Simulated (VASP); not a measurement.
# AgPt: single point with LDA

AgPt:

```xyz
2
Lattice="2.7830 0.0000 0.0000 -1.3915 2.4102 0.0000 0.0000 0.0000 4.7951" Properties=species:S:1:pos:R:3 pbc="T T T"
Ag    0.0000    0.0000    2.3976
Pt    1.3915    0.8034    0.0000
```

The cell comes from a database or a generator and needn't be the stable form of this composition.

- Program: VASP 6.6.1
- Task: single point
- Functional: LDA
- Potentials or basis: VASP PAW LDA potentials, release 64 (Ag, Pt)
- Cutoff: 520 eV
- k mesh: 21 × 21 × 10
- Occupations: gaussian, width 0.15 eV
- Spin: no spin polarisation

The pressure is -9.5 GPa. The band gap on the k mesh is none (metal or under the smearing width).

Levels at points of the mesh, in eV from the Fermi level:
```tsv
k point	band 7	band 8	band 9	band 10	band 11	band 12	band 13	band 14
(0.00, 0.00, 0.00)	-3.28	-2.93	-2.93	-0.55	-0.55	-0.49	4.30	15.71
(0.00, 0.00, 0.50)	-3.58	-3.53	-2.47	-2.47	-0.61	-0.61	10.88	12.09
```

Wall time 91 s on 1 thread of AMD EPYC 9R45 (Zen 5) (shared host), peak memory 0.25 GiB.

Spin-orbit coupling is left out, which matters for the levels of Pt.
